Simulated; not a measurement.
# CsPbF3 (Pm-3m): convergence test of the plane-wave cutoff in Python

How high a cutoff does CsPbF3 (Pm-3m) need? Wanted for CsPbF3 (Pm-3m): a convergence test of the plane-wave cutoff.

All numbers are computed with the Python package of the program. Level of theory: DFT PBEsol, plane waves, PAW.

## (1) The system

The structure is cubic, space group Pm-3m (No. 221). Conventional cell: a = 4.775 Å, b = 4.775 Å, c = 4.775 Å, α = 90.00°, β = 90.00°, γ = 90.00°. Around Cs (site symmetry m-3m) lie 12 F at 3.38 Å. Pb (site symmetry m-3m) has 6 F at 2.39 Å as nearest neighbours. Around F (site symmetry 4/mmm) lie 2 Pb at 2.39 Å and 4 Cs at 3.38 Å.

The script holds or builds the structure itself.

## (2) Script

ecut.py reads:

```python
import warnings

import dft as az
from tabulate import tabulate

warnings.simplefilter("ignore", az.DeckWarning)

cspbf3 = (
    az.Lattice.cubic(4.7748)
    .space_group(221)
    .atom("Cs", [0.5, 0.5, 0.5])
    .atom("Pb", [0.0, 0.0, 0.0])
    .atom("F", [0.5, 0.0, 0.0])
)

base = (
    cspbf3.calculation()
    .functional("pbesol")
    .kpoints(4)
    .occupations(az.OccupationsMethod.FIXED)
    .band_table()
)

rows = []
for value in [300, 400, 500, 600, 700]:
    summary = base.basis(value).run(threads=1).report
    rows.append((value, summary["free_energy_ev"] / len(summary["lattice"]["sites"]), summary["n_iterations"], summary["gap_by_band_count_ev"], summary["n_pw"]))

print(tabulate(rows, headers=["cutoff (eV)", "F/atom (eV)", "iterations", "gap by band count (eV)", "plane waves"], floatfmt=".4f", tablefmt="github"))

for row in rows[:-1]:
    shift = 1000 * (row[1] - rows[-1][1])
    print(f"{row[0]}: {shift:+.2f} meV/atom" + ("  (within 1 meV)" if abs(shift) < 1 else ""))
```

## (3) The calls as engine input

The engine receives this input (first run):

```yaml
crystal:
  lattice:
    bravais: cubic
    a: 4.7748
  space_group: 221
  atoms:
    - { symbol: Cs, position: [0.5, 0.5, 0.5] }
    - { symbol: Pb, position: [0.0, 0.0, 0.0] }
    - { symbol: F, position: [0.5, 0.0, 0.0] }
basis:
  ecutwfc: 300.0
kpoints:
  mp_grid:
    grid: [4, 4, 4]
hamiltonian:
  xc: pbesol
scf:
  occupations:
    method: fixed
output:
  eigenvalues: true
```

## (4) Launch

Run with:

```
> python ecut.py
```

What it wrote:

```text
|   cutoff (eV) |   F/atom (eV) |   iterations |   gap by band count (eV) |   plane waves |
|---------------|---------------|--------------|--------------------------|---------------|
|           300 |    -3948.8043 |            6 |                   2.5400 |          1309 |
|           400 |    -3949.2078 |            6 |                   2.4986 |          1935 |
|           500 |    -3949.2164 |            6 |                   2.4987 |          2777 |
|           600 |    -3949.2168 |            6 |                   2.4985 |          3695 |
|           700 |    -3949.2170 |            6 |                   2.4984 |          4625 |
300: +412.70 meV/atom
400: +9.22 meV/atom
500: +0.57 meV/atom  (within 1 meV)
600: +0.15 meV/atom  (within 1 meV)
```

It took 12 s on 1 thread of Arm Neoverse V1, shared host; peak memory 0.49 GiB.

## (5) What changed from run to run

The engine's inputs for some of the other runs:

Run 2, against run 1:

```diff
@@ -11 +11 @@
-  ecutwfc: 300.0
+  ecutwfc: 400.0
```

Run 3, against run 1:

```diff
@@ -11 +11 @@
-  ecutwfc: 300.0
+  ecutwfc: 500.0
```

Run 4, against run 1:

```diff
@@ -11 +11 @@
-  ecutwfc: 300.0
+  ecutwfc: 600.0
```

## (6) The runs side by side

The 5 runs, in the order started:

| run | cutoff (eV) | energy from run 5 (meV/atom) | gap on the mesh (eV) | SCF cycles | CPU time (s) |
| --- | --- | --- | --- | --- | --- |
| 1 | 300 | 412.70 | 2.54 | 6 | 1.1 |
| 2 | 400 | 9.22 | 2.50 | 6 | 1.4 |
| 3 | 500 | 0.57 | 2.50 | 6 | 1.9 |
| 4 | 600 | 0.15 | 2.50 | 6 | 2.5 |
| 5 | 700 | 0.00 | 2.50 | 6 | 3 |

## (7) Results

```
                              quantity           value
                         runs compared               5
       last run but one, from the last  +0.15 meV/atom
within 5 meV/atom of the last run from             500
```

Run 1 has a cutoff far under the recommended one, so what rests on it isn't a property of the system. From 500 eV on it stays within 1 meV an atom of the value at 700 eV; the first row (300 eV) is off by 412.7 meV and the last but one by 0.15 meV. The energy falls steadily, as expected when plane waves are added. Caveats:
- Shifts are counted from the last row, which is itself no proven limit.
- The script silences the program's warnings, which a real study should read.
